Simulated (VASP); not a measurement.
# Relaxation of the atoms: no relaxation method typed, so the run becomes molecular dynamics without a time step

With NSW above 0 IBRION defaults to 0, molecular dynamics, which needs POTIM.

Each of these inputs has this fault, where another one for the same material works.

| Material | What happens |
|---|---|
| GaCuSe₂, P1 (no. 1) | stops |
| SiCl₄, molecule in box | stops |
| InP, P1 (no. 1) | stops |
| PbTe, P1 (no. 1) | stops |
| SnTe, P1 (no. 1) | stops |
| PbS, P1 (no. 1) | stops |
| Al, P1 (no. 1) | stops |
| PbSe, P1 (no. 1) | stops |

VASP's message: «Fatal error! IBRION=0, but no entry for POTIM on file INCAR. MUST be specified!».

The input for GaCuSe₂ that works:

INCAR:
```
ALGO = Normal
EDIFF = 1E-6
EDIFFG = -0.02
ENCUT = 350
GGA = PE
IBRION = 2
ISIF = 2
ISMEAR = 0
IVDW = 12
KPAR = 4
LASPH = True
LCHARG = False
LREAL = False
LWAVE = False
NELM = 100
NSW = 150
POTIM = 0.5
PREC = Normal
SIGMA = 0.05
```

KPOINTS:
```
k-points
0
Gamma
  3 3 4
```

POSCAR:
```
GaCuSe2
1.0
   -2.8095500000      2.8095500000      5.5130000000
    2.8095500000     -2.8095500000      5.5130000000
    2.8095500000      2.8095500000     -5.5130000000
Se Ga Cu
4 2 2
Direct
    0.1313030000      0.6335150000      0.0136940000
    0.8824440000      0.8632950000      0.4931580000
    0.6273120000      0.1228480000      0.9986070000
    0.3722620000      0.3848590000      0.5032800000
    0.2384380000      0.7400680000      0.4875940000
    0.4921280000      0.5077230000      0.0065560000
    0.7403560000      0.2425880000      0.4858710000
    0.0157570000      0.0051050000      0.0112400000
```

Commands:
```
cat potpaw_PBE.64/Se/POTCAR potpaw_PBE.64/Ga_d/POTCAR potpaw_PBE.64/Cu/POTCAR > POTCAR
mpirun -np 4 vasp_std > vasp.out
```

Changes against the working input:
```
- IBRION = 2
- POTIM = 0.5
```
